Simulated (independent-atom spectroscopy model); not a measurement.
Simulated for a thin specimen: atoms × partial cross section (first Born approximation, Dirac-Hartree-Slater continuum), single scattering, no white lines or giant resonances. Listed are K, p, d and f edges from 35 to 3200 eV; where a pair is split by more than 0.35 of the window only the lower edge is given, and overlap of windows is ignored. Conditions: 200 keV beam, collection semi-angle 50 mrad, window 100 eV.

Problem. Every element of the compound shows at least one peak. Which elements are present, and in what ratio?

```tsv
edge (eV)	relative intensity
162	100.0
454	8.7
1071	0.47
2472	0.13
```

In this model the signal per atom, relative to the largest, is 1.00 for the peak at 162, 0.174 for the peak at 454, 0.00939 for the peak at 1071.

Solution. NaTiS₂. Assignments: 162 S L2,3, 454 Ti L2,3, 1071 Na K, 2472 S K. Intensity over signal per atom gives S 100.0/1.00 ≈ 100, Ti 8.7/0.174 ≈ 50, Na 0.47/0.00939 ≈ 50, in the ratio 2 : 1 : 1.
